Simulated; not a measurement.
Theory: DFT PBE, scalar-relativistic, plane waves, PAW. Settings: cutoff 420 eV, Γ-centred meshes spaced at most about 0.3 Å⁻¹, and about 0.25 Å⁻¹ or finer for metals (2π included), Gaussian smearing. Spin is collinear.

All energies are static (0 K, no zero-point motion).

Task: Order these relaxed structures of CrI₂ by energy, lowest first, with the energy over the lowest of them.
A.
(parallel moments up to 3.7 μB)
```
CELL_PARAMETERS angstrom
4.16558 0.00000 0.00000
0.00000 4.16558 0.00000
0.00000 0.00000 5.50765
ATOMIC_POSITIONS crystal
Cr 0.00000 0.00000 0.00000
I 0.00000 0.00000 0.50000
I 0.50000 0.50000 0.00000
```

B.
(parallel moments up to 3.7 μB)
```
CELL_PARAMETERS angstrom
2.08958 -3.50379 0.00000
2.08958 3.50379 0.00000
0.00000 0.00000 14.81418
ATOMIC_POSITIONS crystal
Cr 0.33702 0.66299 0.87960
Cr 0.66299 0.33702 0.37960
I 0.66172 0.33828 0.77074
I 0.33828 0.66172 0.27074
I 0.98759 0.01241 0.48866
I 0.01241 0.98759 0.98866
```

C.
(parallel moments up to 3.6 μB)
```
CELL_PARAMETERS angstrom
6.20533 0.00000 0.00000
0.00000 6.20533 0.00000
0.00000 0.00000 6.20533
ATOMIC_POSITIONS crystal
Cr 0.00000 0.00000 0.00000
Cr 0.50000 0.50000 0.50000
I 0.25000 0.25000 0.25000
I 0.25000 0.75000 0.75000
I 0.75000 0.75000 0.25000
I 0.75000 0.25000 0.75000
```

Result: B (0 meV/atom), A (166 meV/atom), C (213 meV/atom). Forms: B Cmc2_1; A P4/mmm; C anti-cuprite type, Pn-3m. Counting I atoms around Cr (those within 1.25 times the shortest such distance or 1.15 times the sum of covalent radii): B has Cr 6; A has Cr 6; C has Cr 4. Origin: A and C, invented; B, reached from a cell as deposited in COD. The lowest form computed isn't among them: it has space group C2/m (No. 12), 39.3 Å³/atom, is reached from a Materials Project cell and lies 25 meV/atom below the best shown.

No dispersion correction is applied, so the spacing and binding between layers, chains or molecules are poorly described (Cmc2_1), and this can change margins and order among such cells. These runs have no spin–orbit coupling, which can matter for I. No Hubbard U is applied to the 3d shell of Cr. The magnetic state reached may not be the lowest. Cells relaxed within their symmetry can be saddle points. Some structure types and database cells were kept out of the candidates from the start, so a known form may be missing.
